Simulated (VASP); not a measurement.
Crystal: SiO2.

```
Si O
1.0
     4.23317    0.00000    0.00000
     0.00000    4.23317    0.00000
     0.00000    0.00000    2.69349
Si O
2 4
Direct
  0.00000 0.00000 0.00000
  0.50000 0.50000 0.50000
  0.80684 0.19316 0.50000
  0.30684 0.30684 0.00000
  0.19316 0.80684 0.50000
  0.69316 0.69316 0.00000
```

The cell comes from a database or a generator and needn't be the stable form of this composition.

| Property | Result |
| --- | --- |
| Program | VASP 6.6.1 |
| Task | relaxation of cell and atoms |
| Functional | LDA |
| Potentials or basis | VASP PAW LDA potentials, release 64 (Si, O) |
| Cutoff | 600 eV |
| k mesh | 6 × 6 × 8 |
| Occupations | gaussian, width 0.02 eV |
| Spin | no spin polarisation |

At the start: pressure -13.6 GPa; volume 8.04 Å³/atom.

**Question.** Where does the relaxation end?

**Answer.** Over 8 steps the energy falls by 16.4 meV/atom and the volume is 7.67 Å³/atom (-4.7 %); space group P4_2/mnm (No. 136, to 0.05 Å).

Step by step:
| step | energy change (eV) | largest force (eV/Å) | pressure (GPa) | volume (Å³) |
| --- | --- | --- | --- | --- |
| 1 | 0.0000 | 0.0991 | -13.56 | 48.27 |
| 2 | 0.0793 | 0.8477 | 21.63 | 43.67 |
| 3 | -0.0901 | 0.2657 | -0.41 | 46.25 |
| 4 | -0.0901 | 0.2740 | -0.11 | 46.21 |
| 5 | -0.0979 | 0.0436 | 0.22 | 45.97 |
| 6 | -0.0979 | 0.0360 | 0.21 | 45.98 |
| 7 | -0.0985 | 0.0001 | -0.21 | 46.02 |
| 8 | -0.0985 | 0.0062 | -0.12 | 46.01 |

Final structure:
```
CELL_PARAMETERS angstrom
4.15439 0.00000 0.00000
0.00000 4.15439 0.00000
0.00000 0.00000 2.66606
ATOMIC_POSITIONS crystal
Si 0.00000 0.00000 0.00000
Si 0.50000 0.50000 0.50000
O 0.80536 0.19463 0.50000
O 0.30536 0.30536 0.00000
O 0.19463 0.80536 0.50000
O 0.69463 0.69463 0.00000
```

Timing: the LDA cell relaxation behind this (6 atoms in its input) took 40 s of wall time on 2 MPI ranks of Intel Xeon Platinum 8559C (Emerald Rapids). Command: `mpirun -np 2 vasp_std > vasp.out`. The host was shared, so the time is rough.
